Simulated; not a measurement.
The system is TlNi2S2.

```
Tl Ni S
1.0
    -1.89600    1.89600    6.38500
     1.89600   -1.89600    6.38500
     1.89600    1.89600   -6.38500
Tl Ni S
1 2 2
Cartesian
  0.0000 0.0000 0.0000
  1.8960 0.0000 3.1925
  0.0000 1.8960 3.1925
  0.0000 0.0000 8.1728
  0.0000 0.0000 4.5972
```

| Property | Result |
| --- | --- |
| Program | unnamed code |
| Task | relaxation of cell and atoms |
| Functional | revPBE |
| Potentials or basis | built-in PAW |
| Cutoff | 420 eV (not typed: the program's choice for these potentials) |
| k mesh | 10 × 10 × 10 |
| Occupations | fermi-dirac, width 0.05 eV |
| Spin | collinear spin, ferromagnetic start |
| Starting moments | [0.0, 1.0, 1.0, 0.0, 0.0] μB |

At the start: volume 18.36 Å³/atom.

**Question.** How do energy, volume and symmetry change on relaxing?

**Answer.** It ends after 8 steps and the volume is 19.49 Å³/atom (+6.1 %); space group I4/mmm (No. 139, to 0.05 Å); moment 0.00 μB per cell.

Step by step:
| step | energy change (eV) | largest force (eV/Å) | volume (Å³) |
| --- | --- | --- | --- |
| 1 | 0.0000 | 1.3817 | 91.81 |
| 2 | -0.2520 | 0.8120 | 97.36 |
| 3 | -0.3164 | 0.5597 | 96.31 |
| 4 | -0.3551 | 0.1332 | 97.57 |
| 5 | -0.3587 | 0.0330 | 97.66 |
| 6 | -0.3603 | 0.0195 | 97.69 |
| 7 | -0.3605 | 0.0003 | 97.43 |
| 8 | -0.3617 | 0.0006 | 97.43 |

Final structure:
```
Tl Ni S
1.0
    -1.92301    1.92301    6.58688
     1.92301   -1.92301    6.58688
     1.92301    1.92301   -6.58688
Tl Ni S
1 2 2
Direct
  0.00000 0.00000 0.00000
  0.25000 0.75000 0.50000
  0.75000 0.25000 0.50000
  0.65945 0.65945 0.00000
  0.34055 0.34055 0.00000
```

Caveat: the plane-wave basis is chosen anew once the cell has moved, so the energies of steps on either side of that aren't comparable; the PAW data sets come from PBE, with cores solved anew for the run's functional, which leaves a small shift of forces and pressure; the starting moments weren't kept.

The revPBE cell relaxation behind this (5 atoms in its input) took 1.8 min of wall time on 2 threads of AMD EPYC 9R14 (Zen 4), with a peak memory of 0.83 GiB. Command: `dft run input.yaml --threads 2 --pin off --max-ram 5632MiB --backend cpu --events-out ev --progress --plain --runs-dir out`. The host was shared, so the time is rough. The program was a development build.
